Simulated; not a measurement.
All numbers below come from an electronic-structure code, DFT PBE, scalar-relativistic, plane waves, PAW. All cells share a 420 eV cutoff and Γ-centred k meshes spaced at most 0.3 Å⁻¹ (0.19 for metals, 2π included).

These are static lattice energies at zero pressure. Only the structures computed here compete, so a lower one can exist. For metals, differences of a few meV/atom aren't resolved. Spin–orbit coupling is left out. No run is spin-polarised.

5 distinct structures were compared, and only named types are asked about.

Which is lower for CaHg, the rock salt or the NaTl (B32) structure, and by how much?

The rock salt structure, by 93 meV/atom. It takes 31.8 Å³/atom against 25.3.

Which is lower for CaHg, the NaTl (B32) or the caesium chloride structure, and by how much?

The caesium chloride structure, by 227 meV/atom. It takes 27.5 Å³/atom against 25.3.

Which is lower for CaHg, the tungsten carbide or the caesium chloride structure, and by how much?

The caesium chloride structure, by 141 meV/atom. It takes 27.5 Å³/atom against 31.0.

Timing: 8 of the runs behind this (PBE cell relaxation) took 10 s to 7.9 min of wall time each (median 42 s), on 1 to 2 threads of various AMD EPYC, Arm Neoverse and Intel Xeon processors (where recorded). Some hosts were shared with other jobs. The program was a development build.
